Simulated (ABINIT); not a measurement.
# Cr (P6_3/mmc) in ABINIT: band structure with PBEsol

Aim: the band structure of Cr with PBEsol.

Program: ABINIT 10.8.3 (patched build). These are calculated values, not measurements. Logs are shortened: lines on timing, memory, paths and dates and some standing lists are left out, and cuts for length are marked. The log counts tension as positive stress, the text compression.

## (1) The structure

Symmetry: P6_3/mmc, No. 194, hexagonal system. The conventional cell has a = 2.714 Å, b = 2.714 Å, c = 4.410 Å, α = 90.00°, β = 90.00°, γ = 120.00°. Around Cr (site symmetry -6m2) lie 12 Cr at 2.71 Å.

This isn't the form of Cr at room conditions, which is bcc.

## (2) Band structure, PBEsol, collinear spin, ferromagnetic start

File run.abi:

```
ndtset 2

pp_dirpath "./"
pseudos "Cr.GGA_PBE-JTH.xml"

acell 2.714 2.714 4.41 Angstrom
rprim
     1.0000000000     0.0000000000     0.0000000000
    -0.5000000000     0.8660254038     0.0000000000
     0.0000000000     0.0000000000     1.0000000000
ntypat 1
znucl 24
natom 2
typat 1 1
xred
     0.6666666667     0.3333333333     0.7500000000
     0.3333333333     0.6666666667     0.2500000000

ecut 23.0
pawecutdg 45.0
pawxcdev 0

ixc -116133

occopt 3
tsmear 0.05 eV

nsppol 2
spinat
     0.0000000000     0.0000000000     3.0000000000
     0.0000000000     0.0000000000     3.0000000000

nstep 100

iomode 3
prtwf 0
prteig 0
prtebands 0
prtden1 1

kptopt1 1
ngkpt1 11 11 6
nshiftk1 1
shiftk1 0.0 0.0 0.0
nband1 20
tolvrs1 1.0e-9

iscf2 -2
getden2 1
nband2 26
nbdbuf2 4
tolwfr2 1.0e-11
kptopt2 -7
ndivsm2 8
prteig2 1
kptbounds2
     0.0000000000     0.0000000000     0.0000000000
     0.5000000000     0.0000000000     0.0000000000
     0.3333333333     0.3333333333     0.0000000000
     0.0000000000     0.0000000000     0.0000000000
     0.0000000000     0.0000000000     0.5000000000
     0.5000000000     0.0000000000     0.5000000000
     0.3333333333     0.3333333333     0.5000000000
     0.0000000000     0.0000000000     0.5000000000
```

Potentials or basis: JTH PAW PBE v2.0.

Started as:

```bash
$ abinit run.abi > log 2>&1
```

run.abo:

```text
.Version 10.8.3 of ABINIT
 DATASET    1 : space group P6_3/m m c (#194); Bravais hP (primitive hexag.)
================================================================================
 Values of the parameters that define the memory need for DATASET  1.
     intxc =       0    ionmov =       0      iscf =      17    lmnmax =      18
     lnmax =       6     mgfft =      36  mpssoang =       3    mqgrid =    3001
     natom =       2  nloc_mem =       2    nspden =       2   nspinor =       1
    nsppol =       2      nsym =      24    n1xccc =       1    ntypat =       1
    occopt =       3   xclevel =       2
       mpw =        1021          nfft =       20736          nkpt =          64
 PAW method is used; the additional fine FFT grid is defined by:
   mgfftf=        54    nfftf =     55296
================================================================================
================================================================================

 DATASET    2 : space group P6_3/m m c (#194); Bravais hP (primitive hexag.)
================================================================================
 Values of the parameters that define the memory need for DATASET  2.
     intxc =       0    ionmov =       0      iscf =      -2    lmnmax =      18
     lnmax =       6     mgfft =      36  mpssoang =       3    mqgrid =    3001
     natom =       2  nloc_mem =       2    nspden =       2   nspinor =       1
    nsppol =       2      nsym =      24    n1xccc =       1    ntypat =       1
    occopt =       3   xclevel =       2
       mpw =        1032          nfft =       20736          nkpt =          91
 PAW method is used; the additional fine FFT grid is defined by:
   mgfftf=        54    nfftf =     55296
================================================================================
================================================================================

--------------------------------------------------------------------------------
------------- Echo of variables that govern the present computation ------------
--------------------------------------------------------------------------------
 -outvars: echo values of preprocessed input variables --------
            acell      5.1287167057E+00  5.1287167057E+00  8.3336922153E+00 Bohr
              amu      5.19961000E+01
             ecut      2.30000000E+01 Hartree
           getden1          0
           getden2          1
             iscf1         17
             iscf2         -2
                       outvar_i_n : Printing only first  50 k-points.
              ixc     -116133
           jdtset        1    2
                       outvar_i_n : Printing only first  50 k-points.
           kptopt1          1
           kptopt2         -7
         kptrlatt       11    0    0      0   11    0      0    0    6
[... 2821 lines left out ...]
 kpt#  89, nband= 26, wtk=  1.00000, kpt=  0.0392  0.0392  0.5000 (reduced coord)
  -2.34016   -2.34016   -1.28827   -1.28827   -1.28311   -1.28311   -1.28290   -1.28290
   0.10336    0.10336    0.24881    0.24881    0.26665    0.26665    0.26943    0.26943
   0.33205    0.33205    0.33423    0.33423    0.79834    0.79834    0.96438    0.96438
   1.07332    1.07337
 kpt#  90, nband= 26, wtk=  1.00000, kpt=  0.0196  0.0196  0.5000 (reduced coord)
  -2.34023   -2.34023   -1.28815   -1.28815   -1.28285   -1.28285   -1.28279   -1.28279
   0.09986    0.09986    0.25127    0.25127    0.26688    0.26688    0.26751    0.26751
   0.33234    0.33234    0.33289    0.33289    0.79583    0.79583    0.97284    0.97284
   1.10656    1.10657
 kpt#  91, nband= 26, wtk=  1.00000, kpt=  0.0000  0.0000  0.5000 (reduced coord)
  -2.34026   -2.34026   -1.28812   -1.28812   -1.28276   -1.28276   -1.28276   -1.28276
   0.09867    0.09867    0.25221    0.25221    0.26686    0.26686    0.26686    0.26686
   0.33245    0.33245    0.33245    0.33245    0.79499    0.79499    0.97538    0.97538
   1.12126    1.12126
 Eigenvalues (hartree) for nkpt=  91  k points, SPIN DOWN:
 kpt#   1, nband= 26, wtk=  1.00000, kpt=  0.0000  0.0000  0.0000 (reduced coord)
  -2.31391   -2.31059   -1.27097   -1.25556   -1.25556   -1.25306   -1.25306   -1.25249
   0.03558    0.17661    0.29202    0.29424    0.29424    0.30848    0.30848    0.31995
   0.32665    0.32665    0.37361    0.37361    0.57518    0.95879    1.05876    1.05963
   1.10639    1.10642
 kpt#   2, nband= 26, wtk=  1.00000, kpt=  0.0333  0.0000  0.0000 (reduced coord)
  -2.31388   -2.31057   -1.27090   -1.25571   -1.25561   -1.25321   -1.25308   -1.25252
   0.03690    0.17759    0.28935    0.29501    0.29657    0.30797    0.30917    0.31541
   0.32600    0.32609    0.37387    0.37937    0.57519    0.95614    1.04713    1.06037
   1.08663    1.09811
 kpt#   3, nband= 26, wtk=  1.00000, kpt=  0.0667  0.0000  0.0000 (reduced coord)
  -2.31379   -2.31053   -1.27071   -1.25616   -1.25575   -1.25367   -1.25315   -1.25259
   0.04085    0.18046    0.28528    0.29732    0.29964    0.30489    0.30659    0.31124
   0.32448    0.32465    0.37460    0.39297    0.57522    0.94603    1.02084    1.05605
   1.06231    1.09943
 kpt#   4, nband= 26, wtk=  1.00000, kpt=  0.1000  0.0000  0.0000 (reduced coord)
  -2.31364   -2.31046   -1.27038   -1.25688   -1.25598   -1.25441   -1.25326   -1.25272
[... 424 lines left out ...]
  -2.31216   -2.31216   -1.26197   -1.26197   -1.25475   -1.25475   -1.25446   -1.25446
   0.11518    0.11518    0.26883    0.26883    0.29132    0.29132    0.29483    0.29483
   0.36007    0.36007    0.36199    0.36199    0.81196    0.81196    0.97394    0.97394
   1.08705    1.08730
 kpt#  90, nband= 26, wtk=  1.00000, kpt=  0.0196  0.0196  0.5000 (reduced coord)
  -2.31223   -2.31223   -1.26190   -1.26190   -1.25443   -1.25443   -1.25435   -1.25435
   0.11166    0.11166    0.27077    0.27077    0.29201    0.29201    0.29287    0.29287
   0.36040    0.36040    0.36088    0.36088    0.80945    0.80945    0.98168    0.98168
   1.12019    1.12021
 kpt#  91, nband= 26, wtk=  1.00000, kpt=  0.0000  0.0000  0.5000 (reduced coord)
  -2.31225   -2.31225   -1.26188   -1.26188   -1.25432   -1.25432   -1.25432   -1.25432
   0.11047    0.11047    0.27147    0.27147    0.29221    0.29221    0.29221    0.29221
   0.36051    0.36051    0.36051    0.36051    0.80861    0.80861    0.98399    0.98399
   1.13478    1.13478

== END DATASET(S) ==============================================================
================================================================================

 -outvars: echo values of variables after computation  --------
            acell      5.1287167057E+00  5.1287167057E+00  8.3336922153E+00 Bohr
           etotal1    -1.7465099583E+02
            fcart1    -2.6250672221E-29 -1.5155832673E-29 -0.0000000000E+00
                       2.6250672221E-29  1.5155832673E-29 -0.0000000000E+00
            rprim      1.0000000000E+00  0.0000000000E+00  0.0000000000E+00
                      -5.0000000000E-01  8.6602540380E-01  0.0000000000E+00
                       0.0000000000E+00  0.0000000000E+00  1.0000000000E+00
           strten1     1.1349037928E-03  1.1349037913E-03  9.8190511539E-04
                       0.0000000000E+00  0.0000000000E+00  0.0000000000E+00
           xangst      1.3570000000E+00  7.8346431530E-01  3.3075000000E+00
                       9.6921692124E-19  1.5669286306E+00  1.1025000000E+00
             xred      6.6666666667E-01  3.3333333333E-01  7.5000000000E-01
                       3.3333333333E-01  6.6666666667E-01  2.5000000000E-01
 Calculation completed.
```

Run time: 3.8 min. Hardware: 1 thread of Arm Neoverse V2, shared host; peak memory 0.19 GiB.

Results:

| Quantity | Value |
| --- | --- |
| Free energy | -4752.4957 eV |
| Pressure | -31.9 GPa |
| Band gap on the k mesh | none (metal or under the smearing width) |
| Net moment | 1.64 μB per cell |
| Site moments | Cr +0.71 μB |
| Valence electrons inside the program's atomic spheres | Cr 12.01 (radii [1.1156] Å) |

Stress tensor (GPa, compression positive):
```
-33.39   0.00   0.00
  0.00 -33.39   0.00
  0.00   0.00 -28.89
```

Levels at the corners of the path, in eV from the Fermi level:
Spin up:
| point | band 13 | band 14 | band 15 | band 16 | band 17 | band 18 |
| --- | --- | --- | --- | --- | --- | --- |
| Γ | -0.61 | -0.27 | -0.27 | 0.18 | 0.18 | 0.46 |
| M | -0.79 | -0.67 | -0.21 | 1.60 | 1.70 | 1.77 |
| K | -1.02 | -1.02 | 0.01 | 1.34 | 1.34 | 1.43 |
| Γ | -0.61 | -0.27 | -0.27 | 0.18 | 0.18 | 0.46 |
| A | -0.70 | -0.70 | -0.70 | -0.70 | 1.08 | 1.08 |
| L | 0.28 | 0.28 | 0.76 | 0.76 | 1.70 | 1.70 |
| H | -1.23 | -1.23 | 0.13 | 0.13 | 1.54 | 1.54 |
| A | -0.70 | -0.70 | -0.70 | -0.70 | 1.08 | 1.08 |
Spin down:
```csv
point,band 12,band 13,band 14,band 15,band 16,band 17
Γ,0.04,0.04,0.43,0.43,0.74,0.92
M,-0.74,-0.08,-0.02,0.39,2.35,2.49
K,-1.58,-0.36,-0.36,0.70,2.01,2.01
Γ,0.04,0.04,0.43,0.43,0.74,0.92
A,-0.58,-0.01,-0.01,-0.01,-0.01,1.84
L,-1.42,1.02,1.02,1.22,1.22,2.45
H,-1.56,-0.70,-0.70,0.85,0.85,2.21
A,-0.58,-0.01,-0.01,-0.01,-0.01,1.84
```

Caveat: the pressure on the cell as given is tens of GPa; the PAW data sets were made with another functional, which shifts forces and pressure a little.

## (3) The reference run

An earlier run on the cell as given: functional PBEsol; potentials or basis JTH PAW PBE v2.0; cutoff 626 eV; k mesh 11 × 11 × 6; occupations fermi-dirac, width 0.05 eV; collinear spin, ferromagnetic start; starting moments [3.0, 3.0] μB.

* Pressure: -31.9 GPa
* Band gap on the k mesh: none (metal or under the smearing width)
* Net moment: 1.64 μB per cell
* Site moments: Cr +0.71 μB
* Valence electrons inside the program's atomic spheres: Cr 12.01 (radii [1.1156] Å)
